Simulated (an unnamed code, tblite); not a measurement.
# CsPbF$_{3}$ with GFN1-xTB from a Python script

These are simulated results from tblite 0.8.0, not measurements. The cell began as a measured structure and was relaxed with r2SCAN in plane waves (unnamed code). All runs are without spin polarisation.

The symmetry is Pm-3m (No. 221, cubic); a = 4.834 Å in the conventional setting, 22.60 Å³ an atom. Around Cs lie 12 F at 3.42 Å; around Pb lie 6 F at 2.42 Å; around F lie 2 Pb at 2.42 Å and 4 Cs at 3.42 Å.

tblite solves periodic systems at the zone centre alone, so the script builds a cluster of 2×2×2 conventional cells (40 atoms), which folds in a coarse mesh of k points.

Input script:

```python
import json
from ase import Atoms
from ase.build import make_supercell
from ase.units import Bohr, GPa, Hartree
from tblite.interface import Calculator

atoms = Atoms(['Cs', 'Pb', 'F', 'F', 'F'],
              cell=[[4.83432728, 0.0, 0.0], [0.0, 4.83432728, 0.0], [0.0, 0.0, 4.83432728]],
              scaled_positions=[[0.5, 0.5, 0.5], [0.0, 0.0, 0.0], [0.5, 0.0, 0.0], [0.0, 0.5, 0.0], [0.0, 0.0, 0.5]],
              pbc=True)
cluster = make_supercell(atoms, [[2, 0, 0], [0, 2, 0], [0, 0, 2]])
calc = Calculator('GFN1-xTB', cluster.numbers, cluster.positions / Bohr, lattice=cluster.cell[:] / Bohr, periodic=cluster.pbc)
calc.set('temperature', 0.02 / Hartree)
calc.set('max-iter', 150)
res = calc.singlepoint()
levels = res.get('orbital-energies') * Hartree
nv = round(res.get('orbital-occupations').sum() / 2)
cells = len(cluster) // len(atoms)
out = {'energy_per_cell': res.get('energy') * Hartree / cells, 'homo': levels[nv - 1], 'lumo': levels[nv],
       'stress': (-res.get('virial') * Hartree / cluster.get_volume() / GPa).tolist(), 'charges': res.get('charges')[:len(atoms)].tolist(), 'electrons': 2 * nv / cells}
json.dump(out, open('results.json', 'w'))
for key, value in out.items():
    print(key, value)
```

Command: `python run.py`.

What it printed:

```
------------------------------------------------------------
  cycle        total energy    energy error   density error
------------------------------------------------------------
      1     -137.6154813963  -1.3749596E+02   8.3776702E-01
      2      560.3886697147   6.9800415E+02   9.8653781E-01
      3     -12.16836373955  -5.7255703E+02   5.7713044E-01
      4     -25.18436840623  -1.3016005E+01   4.6799489E-01
      5     -135.6854349992  -1.1050107E+02   3.2602141E-01
      6     -88.20104881445   4.7484386E+01   3.2685889E-01
      7     -139.8080585461  -5.1607010E+01   6.8499881E-02
      8     -140.8413573158  -1.0332988E+00   5.1653427E-02
      9      1224.563000166   1.3654044E+03   1.4640553E+00
     10      830.2147443435  -3.9434826E+02   1.1820134E+00
     11     -37.90504406219  -8.6811979E+02   4.3580395E-01
     12     -103.3876409341  -6.5482597E+01   4.0254089E-01
     13     -120.3545483719  -1.6966907E+01   2.7933100E-01
     14     -131.5687793332  -1.1214231E+01   1.2347327E-01
     15     -141.3990996941  -9.8303204E+00   5.7476021E-02
     16     -139.2273286263   2.1717711E+00   7.0483622E-02
     17     -141.7000652138  -2.4727366E+00   3.2015519E-02
     18     -141.8301662844  -1.3010107E-01   2.5040118E-02
     19     -142.1206008679  -2.9043458E-01   1.6060586E-02
     20     -140.6835238659   1.4370770E+00   4.9012459E-02
     21     -141.3190591952  -6.3553533E-01   3.8037930E-02
     22     -142.0485812922  -7.2952210E-01   1.1528633E-02
     23     -142.1230326880  -7.4451396E-02   7.9758324E-04
     24     -142.1232370896  -2.0440161E-04   3.2997883E-04
     25     -142.1223769469   8.6014275E-04   1.1139766E-03
     26     -142.1228571486  -4.8020171E-04   7.4531344E-04
     27     -142.1231945936  -3.3744503E-04   2.7431680E-04
     28     -142.1232441223  -4.9528674E-05   6.4695242E-05
     29     -142.1232445275  -4.0524205E-07   6.3756702E-05
     30     -142.1232463723  -1.8447875E-06   3.6479615E-05
     31     -142.1232472565  -8.8420094E-07   7.4869947E-06
------------------------------------------------------------

energy_per_cell -483.421318016667
homo 59.458491256476115
lumo 64.00283725020878
stress [[-8.461749449697905, -0.0027068392790380318, -0.002706839278824241], [-0.002706839279038071, -8.461749449697875, -0.0027068392786185787], [-0.0027068392788242427, -0.0027068392786185665, -8.461749449696995]]
charges [0.6997782464307111, 1.1392369380744272, -0.6141999991099556, -0.6141999991098599, -0.6141999991100684]
electrons 26.0
```

The cycle table is in hartree for the whole cluster, and the lines after it are in eV (the energy for one cell). The printed stress is in GPa and positive in compression, and the pressure is its mean diagonal.

GFN1-xTB gives a gap of 4.54 eV. On the same cell, plane-wave PBE (unnamed code, 6×6×6 k points and the special points) gives a gap of 2.79 eV and r2SCAN a gap of 3.19 eV; on shared hosts these took about 5 and 12 core-seconds on the 5-atom cell. Spin-orbit coupling, left out in all these runs, can cut or reorder the gap by tenths of an eV, up to about 1 eV with Pb or Bi. xTB was fitted to molecules, so gaps, charges and pressures of solids can be far off, and the gap also depends on the size of the cluster.

The same script was run on cells scaled at fixed shape and fractional coordinates:

```tsv
volume (Å³/atom)	energy (meV/atom)	pressure (GPa, positive in compression)	gap (eV)
19.88	-102.7	-3.06	4.99
21.24	-62.7	-6.22	4.77
22.60	0.0	-8.46	4.54
23.95	78.6	-10.00	4.31
25.31	167.7	-10.98	4.09
```

The minimum lies beyond the smallest of these volumes.

xTB was fitted mostly to molecules, and a small cluster samples few k points, so gaps, pressures and kinks along a curve can be far from a solid's.

Spin-orbit coupling is left out, which matters wherever the heavy atoms make up the band edges.
